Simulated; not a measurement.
In3GaN4: moving N off its site

In3GaN4, P3m1, a = 3.491 Å, c = 11.366 Å. The structure is a Materials Project entry; whether it is the stable form wasn't checked. The program: PBE, PAW, 420 eV, Γ-centred 12×12×4 mesh on 8 atoms, Gaussian smearing 0.15 eV; no spin polarisation.

```yaml
crystal:
  lattice:
    - [3.49063, 0.00000, 0.00000]
    - [-1.74531, 3.02297, 0.00000]
    - [0.00000, 0.00000, 11.36560]
  atoms:
    - { symbol: In, position: [0.00000, 0.00000, 0.74952] }
    - { symbol: In, position: [0.33333, 0.66667, 0.00877] }
    - { symbol: In, position: [0.33333, 0.66667, 0.49010] }
    - { symbol: Ga, position: [0.00000, 0.00000, 0.24660] }
    - { symbol: N, position: [0.00000, 0.00000, 0.07483] }
    - { symbol: N, position: [0.00000, 0.00000, 0.55777] }
    - { symbol: N, position: [0.33333, 0.66667, 0.29625] }
    - { symbol: N, position: [0.33333, 0.66667, 0.81697] }
```

Atom 7 (N) moves by x along the unit vector (0.000, -0.625, -0.781), with its periodic images; all else is held. y is the free energy of the cell over the start, F the force along the path summed over the moved atoms.

```tsv
x (Å)	y (meV)	F (eV/Å)
-0.3000	507.9	3.54
-0.2250	279.8	2.56
-0.1500	122.3	1.65
-0.0750	30.2	0.81
0.0000	0.0	0.00
0.0750	?	?
0.1500	120.4	-1.62
0.2250	273.9	-2.49
0.2625	375.8	-2.95
0.3000	495.4	-3.44
```

Problem. Fit y = c2 x² + c3 x³ + c4 x⁴ to the energies of the other rows, give the force constant, and predict energy and force of the missing row.

Solution. Least squares on the rows shown. y = 5332.7 x² − 237.09 x³ + 2678.3 x⁴. The force constant is 2 c2 = 10.7 eV/Å² (for all images moving together, not for a lone atom). The force −dy/dx at the missing row is -0.80 eV/Å (computed -0.80). At x = 0.0750 the fit asked for gives 30.0 meV. The run gave 29.9 meV, so the fit is 0.1 meV too high, within the rms miss on the fitted rows (0.2 meV).

Cost: 10 runs of about 11 core-minutes in all, on Intel Xeon Platinum 8259CL (Skylake/Cascade Lake) (shared hosts).